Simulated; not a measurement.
Runs of the program on InTe. It takes space group Fm-3m (No. 225, cubic). The conventional cell has a = 6.160 Å, b = 6.160 Å, c = 6.160 Å, α = 90.00°, β = 90.00°, γ = 90.00°. Around Te (site symmetry m-3m) lie 6 In at 3.08 Å. Around In (site symmetry m-3m) lie 6 Te at 3.08 Å.

| potentials or basis | spin | k mesh | cutoff (eV) | basis error allowed | pressure (GPa) |
| --- | --- | --- | --- | --- | --- |
| all-electron LAPW, non-relativistic | off | 8 × 8 × 8 | 198 | 0.001 eV/atom | (a) |
| all-electron LAPW, relativistic spinors | SOC, no magnetisation | 6 × 6 × 6 | 199 | 0.001 eV/atom | 0.1 |
| all-electron LAPW, scalar-relativistic | off | 8 × 8 × 8 | 199 | 0.001 eV/atom | 0.2 |
| all-electron LAPW, scalar-relativistic | off | 6 × 6 × 6 | 199 | 0.001 eV/atom | 0.0 |
| all-electron LAPW, inner shells corrected to Dirac's equation | off | 8 × 8 × 8 | 199 | 0.001 eV/atom | 0.2 |
| all-electron PAW datasets made for the crystal | off | 8 × 8 × 8 | 240 | - | 0.2 |

Alike in all rows: task band structure; level PBEsol; cell as given; smearing fermi-dirac 0.05 eV.

Estimate the missing entries.

(a) 1.0.

Caveats: the k mesh is thin for a metal, which can move the energy by tens of meV per atom (some runs); relativity is left out, which matters for the heavier elements (some runs).

The runs don't all hold the same shells in valence.

Wall times with 2 atoms in the input: PBEsol band structure (5 runs), 9.4 to 12 s each; PBEsol band structure with spin-orbit coupling, 97 s. They ran on one thread of Arm Neoverse V1. The times give a sense of scale, and aren't a controlled comparison. The hosts were shared with other jobs. The program was a development build.
